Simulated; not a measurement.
GdIn

```
Gd In
1.0
     3.79966    0.00000    0.00000
     0.00000    3.79966    0.00000
     0.00000    0.00000    3.79966
Gd In
1 1
Direct
  0.00000 0.00000 0.00000
  0.50000 0.50000 0.50000
```

Atom numbers follow the list: Gd1, In2.

Conventional cell: a = 3.800 Å, b = 3.800 Å, c = 3.800 Å, α = 90.00°, β = 90.00°, γ = 90.00°. Around Gd (atom 1) lie 8 In at 3.29 Å. Around In (atom 2) lie 8 Gd at 3.29 Å.

Structure from Materials Project entry mp-21005 (possibly hypothetical), not relaxed further.

Where the f shell is localised, expect the real compound to differ from this run without U.

The magnetic state is the one reached from the start moments; no search over orders was made, so it needn't be the ground state.

Spin–orbit coupling is left out, though it moves levels of the heavy atoms by tenths of an eV or more.

Levels of theory: DFT, PBEsol, all-electron LAPW, scalar-relativistic; DFT, PBEsol, PAW with the program's default frozen-core files, scalar-relativistic.

For LAPW: a Γ-centred 9×9×9 k mesh, Fermi–Dirac smearing of 0.05 eV, basis error target 1 meV/atom, spin-polarised from start moments Gd1 7 μB. PAW takes a cutoff of 420 eV at this cell (files made with PBE, cores remade for this functional). The runs share mesh, smearing and spin set-up. Values come from LAPW unless marked.

- Pressure at this cell: -23.6 kbar
- Band gap: none: bands cross the Fermi level, a metal
- Moment of the cell: 7.20 μB
- Moments in the spheres: Gd1 7.13, In2 -0.03 μB
- Density of states at the Fermi level (0.2 eV bin): 1.41 states/eV per cell
- Löwdin charges (with 0.02 e of the cell spilling out of the atomic basis, so their sizes and signs hang on that basis): Gd1 0.41, In2 -0.39 e
- Bader charges (from the PAW run): Gd1 +1.08, In2 -1.08 e
- Volume per atom: 27.43 Å³

Run times: of two timed runs behind this (inputs of 2 atoms), the shorter took 23 s of wall time and the longer 51 s, on one thread (processor not recorded). The program was a development build.
